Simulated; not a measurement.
## ScF3 under changes of volume

One of the cells (16.150 Å³/atom); the others are scaled copies at fixed shape and fractional positions:

```
Sc F
1.0
     4.01245    0.00000    0.00000
     0.00000    4.01245    0.00000
     0.00000    0.00000    4.01245
Sc F
1 3
Direct
  0.00000 0.00000 0.00000
  0.00000 0.00000 0.50000
  0.00000 0.50000 0.00000
  0.50000 0.00000 0.00000
```

```yaml
Program: an electronic-structure code
Functional: PBE
Dispersion: D3(BJ)+ATM
Potentials_or_basis: all-electron LAPW, point nuclei
Cutoff: 355 eV (chosen from the basis error)
Basis_error_allowed: 0.002 eV/atom
k_mesh: 7 × 7 × 7
Occupations: fermi-dirac, width 0.01 eV
Spin: no spin polarisation
Hubbard_terms: Sc d U = 4 eV
```

| volume (Å³/atom) | energy over the lowest point (meV/atom) | pressure (GPa) | gap on the mesh (eV) |
| --- | --- | --- | --- |
| 15.181 | 74.08 | 13.4 | 7.68 |
| 15.504 | 49.88 | 10.6 | 7.57 |
| 15.827 | 31.06 | 8.1 | 7.46 |
| 16.150 | ? | ? | ? |
| 16.473 | 7.57 | 3.7 | 7.23 |
| 16.796 | 1.99 | 1.8 | 7.12 |
| 17.119 | 0.00 | 0.2 | 7.01 |

Question: What does the run at 16.150 Å³/atom give?

Answer: Energy over the lowest point 17.12 meV/atom; pressure 5.8 GPa; gap on the mesh 7.34 eV.

Worked out: A Birch-Murnaghan fit of order 3 (a polynomial in V^(-2/3)) to the other rows has its minimum at 17.15 Å³/atom, just outside them, with B0 = V·E''(V) = 85 GPa and B' = 4.3. It gives 17.12 meV/atom at 16.150 Å³/atom, against the run's 17.12, and -dE/dV = 5.8 GPa, against 5.8. A straight line through the other rows of the gap, of slope -5.6 eV per unit of ln V, gives 7.34 eV, against the run's 7.34.

Energies are extrapolated to zero smearing.

Caveats: U is the effective U less J, on atomic orbitals that reach past the spheres; an odd mesh through Γ misses points on the zone boundary, where band edges often lie.

Timing: 5 timed runs behind this (inputs of 4 atoms) needed 7.5 to 7.6 s of wall time each (median 7.6 s), on 2 threads of Arm Neoverse V2. Launch command: `dft run input.yaml --threads 2 --pin off --max-ram 6144MiB --backend cpu --events-out ev --progress --plain --runs-dir out`. The hosts were shared with other jobs. The program was a development build.
